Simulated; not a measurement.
# PbSe (Clausthalite) (Fm-3m): further runs, part 2 of 2

### Step 3. Band structure, PBEsol

input.yaml reads:

```yaml
crystal:
  lattice:
    - [0.0, 3.06065, 3.06065]
    - [3.06065, 0.0, 3.06065]
    - [3.06065, 3.06065, 0.0]
  atoms:
    - { symbol: Pb, position: [0.0, 0.0, 0.0] }
    - { symbol: Se, position: [0.5, 0.5, 0.5] }
hamiltonian:
  xc: pbesol
  pseudopotentials: { kind: paw }
kpoints:
  mp_grid: { grid: [8, 8, 8] }
  band_path:
    path:
      - [[0.0, 0.0, 0.0], [0.5, 0.0, 0.5], [0.5, 0.25, 0.75], [0.375, 0.375, 0.75], [0.0, 0.0, 0.0], [0.5, 0.5, 0.5], [0.625, 0.25, 0.625], [0.5, 0.25, 0.75], [0.5, 0.5, 0.5], [0.375, 0.375, 0.75]]
      - [[0.625, 0.25, 0.625], [0.5, 0.0, 0.5]]
    npoints: 14
scf:
  occupations: { method: fermi_dirac, width: 0.05 }
  n_extra_bands: 6
output:
  forces: true
  stress: true
  eigenvalues: true
  fatbands: false
```

Potentials or basis: built-in PAW.

The run is started by

```console
dft run input.yaml --threads 2 --pin off --max-ram 5632MiB --backend cpu --events-out ev --progress --plain --runs-dir out
```

It took 2.6 s on 2 threads of Arm Neoverse V2, shared host; peak memory 0.34 GiB.

Results (log left out):

| Quantity | Value |
| --- | --- |
| Free energy | -17180.2154 eV |
| Pressure | -0.5 GPa |
| Band gap on the k mesh | 0.20 eV, direct |
| Band gap along the path | 0.20 eV, direct |

Levels at the corners of the path, in eV from the valence-band top:
| point | band 11 | band 12 | band 13 | band 14 | band 15 | band 16 | band 17 | band 18 | band 19 | band 20 |
| --- | --- | --- | --- | --- | --- | --- | --- | --- | --- | --- |
| Γ | -13.61 | -6.33 | -1.87 | -1.87 | -1.87 | 4.68 | 4.68 | 4.68 | 6.45 | 6.45 |
| X | -12.16 | -7.40 | -5.02 | -3.25 | -3.25 | 3.58 | 5.58 | 5.58 | 6.00 | 11.34 |
| W | -12.13 | -8.03 | -4.26 | -4.26 | -0.79 | 1.84 | 4.89 | 4.89 | 7.67 | 7.67 |
| K | -12.18 | -8.06 | -4.61 | -2.74 | -2.42 | 3.34 | 3.99 | 5.39 | 5.74 | 10.05 |
| Γ | -13.61 | -6.33 | -1.87 | -1.87 | -1.87 | 4.68 | 4.68 | 4.68 | 6.45 | 6.45 |
| L | -12.54 | -8.82 | -1.46 | -1.46 | 0.00 | 0.20 | 1.65 | 1.65 | 8.40 | 10.10 |
| U | -12.18 | -8.06 | -4.61 | -2.74 | -2.42 | 3.34 | 3.99 | 5.39 | 5.74 | 10.05 |
| W | -12.13 | -8.03 | -4.26 | -4.26 | -0.79 | 1.84 | 4.89 | 4.89 | 7.67 | 7.67 |
| L | -12.54 | -8.82 | -1.46 | -1.46 | 0.00 | 0.20 | 1.65 | 1.65 | 8.40 | 10.10 |
| K | -12.18 | -8.06 | -4.61 | -2.74 | -2.42 | 3.34 | 3.99 | 5.39 | 5.74 | 10.05 |
| U | -12.18 | -8.06 | -4.61 | -2.74 | -2.42 | 3.34 | 3.99 | 5.39 | 5.74 | 10.05 |
| X | -12.16 | -7.40 | -5.02 | -3.25 | -3.25 | 3.58 | 5.58 | 5.58 | 6.00 | 11.34 |

Caveat: spin-orbit coupling is left out, which as a rule narrows the gap of such compounds by several tenths of an eV; the PAW data sets come from PBE, with cores solved anew for the run's functional, which leaves a small shift of forces and pressure.

### Step 4. Band structure, PBEsol, spin-orbit coupling, no magnetisation

Edit input.yaml of step 3 so:

```diff
@@ -10,5 +10,8 @@
   xc: pbesol
-  pseudopotentials: { kind: paw }
+  pseudopotentials: { kind: paw_fr }
+magnetization:
+  noncollinear: true
+  spin_orbit: true
 kpoints:
-  mp_grid: { grid: [8, 8, 8] }
+  mp_grid: { grid: [6, 6, 6] }
   band_path:
@@ -25,2 +28,2 @@
   eigenvalues: true
-  fatbands: false
+  fatbands: true
```

The run is started by

```console
dft run input.yaml --threads 2 --pin off --max-ram 5632MiB --backend cpu --events-out ev --progress --plain --runs-dir out
```

Wall time 25 s (2 threads of Arm Neoverse V2, shared host); peak memory 0.57 GiB.

It converged, with:

```yaml
Free_energy: -17217.9920 eV
Pressure: -1.1 GPa
Band_gap_on_the_k_mesh: 0.27 eV, direct
Band_gap_along_the_path: 0.27 eV, direct
```

Levels at the corners of the path, in eV from the valence-band top:
```
point  band 27  band 28  band 29  band 30  band 31  band 32  band 33  band 34
    Γ    -1.47    -1.47    -1.47    -1.47     3.29     3.29     5.65     5.65
    X    -3.30    -3.30    -2.81    -2.81     3.87     3.87     4.78     4.78
    W    -3.96    -3.96    -0.57    -0.57     1.88     1.88     5.05     5.05
    K    -2.65    -2.65    -2.10    -2.10     3.20     3.20     4.32     4.32
    Γ    -1.47    -1.47    -1.47    -1.47     3.29     3.29     5.65     5.65
    L    -1.15    -1.15     0.00     0.00     0.27     0.27     1.58     1.58
    U    -2.65    -2.65    -2.10    -2.10     3.20     3.20     4.32     4.32
    W    -3.96    -3.96    -0.57    -0.57     1.88     1.88     5.05     5.05
    L    -1.15    -1.15     0.00     0.00     0.27     0.27     1.58     1.58
    K    -2.65    -2.65    -2.10    -2.10     3.20     3.20     4.32     4.32
    U    -2.65    -2.65    -2.10    -2.10     3.20     3.20     4.32     4.32
    X    -3.30    -3.30    -2.81    -2.81     3.87     3.87     4.78     4.78
```

Caveat: the PAW data sets come from PBE, with cores solved anew for the run's functional, which leaves a small shift of forces and pressure.

### Step 5. Band structure, RPBE

Edit input.yaml of step 4 so:

```diff
@@ -9,9 +9,6 @@
 hamiltonian:
-  xc: pbesol
-  pseudopotentials: { kind: paw_fr }
-magnetization:
-  noncollinear: true
-  spin_orbit: true
+  xc: rpbe
+  pseudopotentials: { kind: paw }
 kpoints:
-  mp_grid: { grid: [6, 6, 6] }
+  mp_grid: { grid: [8, 8, 8] }
   band_path:
@@ -28,2 +25,6 @@
   eigenvalues: true
-  fatbands: true
+  fatbands: false
+  write_density: true
+  write_potential: true
+  elf: true
+  volumetric_format: npy
```

The run is started by

```console
dft run input.yaml --threads 2 --pin off --max-ram 5632MiB --backend cpu --events-out ev --progress --plain --runs-dir out
```

It took 2.8 s on 2 threads of Arm Neoverse V2, shared host; peak memory 0.35 GiB.

Results (log left out):

| Quantity | Value |
| --- | --- |
| Free energy | -17397.8777 eV |
| Pressure | 4.2 GPa |
| Band gap on the k mesh | 0.37 eV, direct |
| Band gap along the path | 0.37 eV, direct |

Levels at the corners of the path, in eV from the valence-band top:
```
point  band 13  band 14  band 15  band 16  band 17  band 18
    Γ    -1.90    -1.90    -1.90     4.75     4.75     4.75
    X    -4.97    -3.24    -3.24     3.77     5.65     5.65
    W    -4.22    -4.22    -0.81     1.94     5.00     5.00
    K    -4.57    -2.74    -2.39     3.44     4.04     5.49
    Γ    -1.90    -1.90    -1.90     4.75     4.75     4.75
    L    -1.50    -1.50     0.00     0.37     1.73     1.73
    U    -4.57    -2.74    -2.39     3.44     4.04     5.49
    W    -4.22    -4.22    -0.81     1.94     5.00     5.00
    L    -1.50    -1.50     0.00     0.37     1.73     1.73
    K    -4.57    -2.74    -2.39     3.44     4.04     5.49
    U    -4.57    -2.74    -2.39     3.44     4.04     5.49
    X    -4.97    -3.24    -3.24     3.77     5.65     5.65
```

Caveat: spin-orbit coupling is left out, which as a rule narrows the gap of such compounds by several tenths of an eV; the PAW data sets come from PBE, with cores solved anew for the run's functional, which leaves a small shift of forces and pressure.

### Step 6. Band structure, revPBE

Edit input.yaml of step 5 so:

```diff
@@ -9,3 +9,3 @@
 hamiltonian:
-  xc: rpbe
+  xc: revpbe
   pseudopotentials: { kind: paw }
```

Potentials or basis: built-in PAW.

The run is started by

```console
dft run input.yaml --threads 2 --pin off --max-ram 5632MiB --backend cpu --events-out ev --progress --plain --runs-dir out
```

Run time: 2.5 s. Hardware: 2 threads of Arm Neoverse V2, shared host; peak memory 0.36 GiB.

Results (log left out):

| Property | Result |
| --- | --- |
| Free energy | -17391.7594 eV |
| Pressure | 3.7 GPa |
| Band gap on the k mesh | 0.35 eV, direct |
| Band gap along the path | 0.35 eV, direct |

Levels at the corners of the path, in eV from the valence-band top:
```tsv
point	band 12	band 13	band 14	band 15	band 16	band 17	band 18	band 19
Γ	-6.27	-1.90	-1.90	-1.90	4.74	4.74	4.74	6.54
X	-7.36	-4.97	-3.24	-3.24	3.75	5.64	5.64	6.08
W	-8.00	-4.23	-4.23	-0.81	1.92	4.98	4.98	7.76
K	-8.02	-4.57	-2.74	-2.39	3.42	4.03	5.47	5.87
Γ	-6.27	-1.90	-1.90	-1.90	4.74	4.74	4.74	6.54
L	-8.78	-1.49	-1.49	0.00	0.35	1.72	1.72	8.63
U	-8.02	-4.57	-2.74	-2.39	3.42	4.03	5.47	5.87
W	-8.00	-4.23	-4.23	-0.81	1.92	4.98	4.98	7.76
L	-8.78	-1.49	-1.49	0.00	0.35	1.72	1.72	8.63
K	-8.02	-4.57	-2.74	-2.39	3.42	4.03	5.47	5.87
U	-8.02	-4.57	-2.74	-2.39	3.42	4.03	5.47	5.87
X	-7.36	-4.97	-3.24	-3.24	3.75	5.64	5.64	6.08
```

Caveat: spin-orbit coupling is left out, which as a rule narrows the gap of such compounds by several tenths of an eV; the PAW data sets come from PBE, with cores solved anew for the run's functional, which leaves a small shift of forces and pressure.

### Step 7. The runs side by side

| level | spin | k mesh | gap on the mesh (eV) | pressure (GPa) |
| --- | --- | --- | --- | --- |
| LDA | SOC, no magnetisation | 6 × 6 × 6 | 0.30 | -2.7 |
| PBEsol | off | 8 × 8 × 8 | 0.20 | -0.5 |
| PBEsol | SOC, no magnetisation | 6 × 6 × 6 | 0.27 | -1.1 |
| RPBE | off | 8 × 8 × 8 | 0.37 | 4.2 |
| revPBE | off | 8 × 8 × 8 | 0.35 | 3.7 |

Alike in all rows: task band structure; potentials or basis built-in PAW; cell as given; cutoff (eV) 420; smearing fermi-dirac 0.05 eV.

On the cell as given the gap runs from 0.20 eV (PBEsol) to 0.37 eV (RPBE). The pressure there spans -2.7 GPa (LDA) to 4.2 GPa (RPBE); a positive pressure means that this level wants a larger cell, a negative one a smaller.

Caveats: the PAW data sets come from PBE, with cores solved anew for the run's functional, which leaves a small shift of forces and pressure; spin-orbit coupling is left out, which as a rule narrows the gap of such compounds by several tenths of an eV (some runs).

Total energies depend on the potentials used, so only differences within one code and one set of settings carry meaning.

### Step 8. Against experiment

Step 2. Measured gap of PbSe: 0.15 eV (direct; 4.2 K; a printed reference work, monograph). This calculation gives 0.30 eV (+0.15 eV). 2 values of this kind are on record (0.15 to 0.28 eV); this one was drawn at random. The value is that of LDA, without temperature or zero-point motion.

Step 3. Against the measured gap of PbSe, 0.28 eV (direct; 300 K; a printed reference work, monograph), the calculated 0.20 eV is off by -0.08 eV. 2 values of this kind are on record (0.15 to 0.28 eV); this one was drawn at random. Spin-orbit coupling on Pb, Se is left out. The value is that of PBEsol, without temperature or zero-point motion. Semilocal functionals fall short of measured gaps as a rule.

Step 4. Against the measured gap of PbSe, 0.15 eV (direct; 4.2 K; a printed reference work, monograph), the calculated 0.27 eV is off by +0.12 eV. 2 values of this kind are on record (0.15 to 0.28 eV); this one was drawn at random. The value is that of PBEsol, without temperature or zero-point motion.

Step 5. Against the measured gap of PbSe, 0.15 eV (direct; 4.2 K; a printed reference work, monograph), the calculated 0.37 eV is off by +0.22 eV. 2 values of this kind are on record (0.15 to 0.28 eV); this one was drawn at random. Spin-orbit coupling on Pb, Se is left out. The value is that of RPBE, without temperature or zero-point motion.

Step 6. Measured gap of PbSe: 0.28 eV (direct; 300 K; a printed reference work, monograph). This calculation gives 0.35 eV (+0.07 eV). 2 values of this kind are on record (0.15 to 0.28 eV); this one was drawn at random. Spin-orbit coupling on Pb, Se is left out. The value is that of revPBE, without temperature or zero-point motion.
